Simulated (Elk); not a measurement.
An Elk run on ZnNi with settings drawn from a wide range, so not all are converged; totals and levels move with the basis, and no second program has checked them. Level of theory: DFT, PBE, all-electron APW+lo, Dirac cores, scalar-relativistic bands in Elk 11.2.3 with local patches. Elk's input is in atomic units.

Command: `OMP_NUM_THREADS=1 elk` The run took about 83 s on 1 thread of a shared machine.

```
tasks
  0
  110
  115

xctype
  20

rgkmax
  7.5

gmaxvr
  12

lmaxapw
  8

lmaxo
  8

lmaxi
  2

nrmtscf
  1.5

nempty
  12

epspot
  1e-06

epsengy
  0.0001

maxscl
  60

swidth
  0.001

stype
  0

lradstp
  4

mixtype
  1

hmaxvr
  6

nxlo
  2

tforce
  .true.

autolinengy
  .true.

sppath
  './'

avec
  5.09578841556 0.00000000000 0.00000000000
  0.00000000000 5.09578841556 0.00000000000
  0.00000000000 0.00000000000 6.01302042953

atoms
  2
  'Zn.in'
  1
  0.500000000000 0.500000000000 0.500000000000   0.000 0.000 0.000
  'Ni.in'
  1
  0.000000000000 0.000000000000 0.000000000000   0.000 0.000 0.000

ngridk
  8 8 7
```

Muffin-tin radii in the species files: Zn 2.05, Ni 2.05 bohr.

The cell is the one relaxed in the Materials Project (mp-429), not relaxed further here; entries there can be hypothetical.

Spin polarisation is left out, and whether a magnetic state lies lower isn't shown here.

Problem. What does the run give?

Solution. It converged; total energy -3316.9558 Ha, charge error 0.0024 e; sphere charges Zn1 28.32, Ni2 26.51 e; gap none; Zn1 core levels 1s 9520.2, 2s 1154.9, 2p1/2 1016.6, 2p3/2 992.8, 3s 126.0 eV below the Fermi level; 37 SCF iterations.
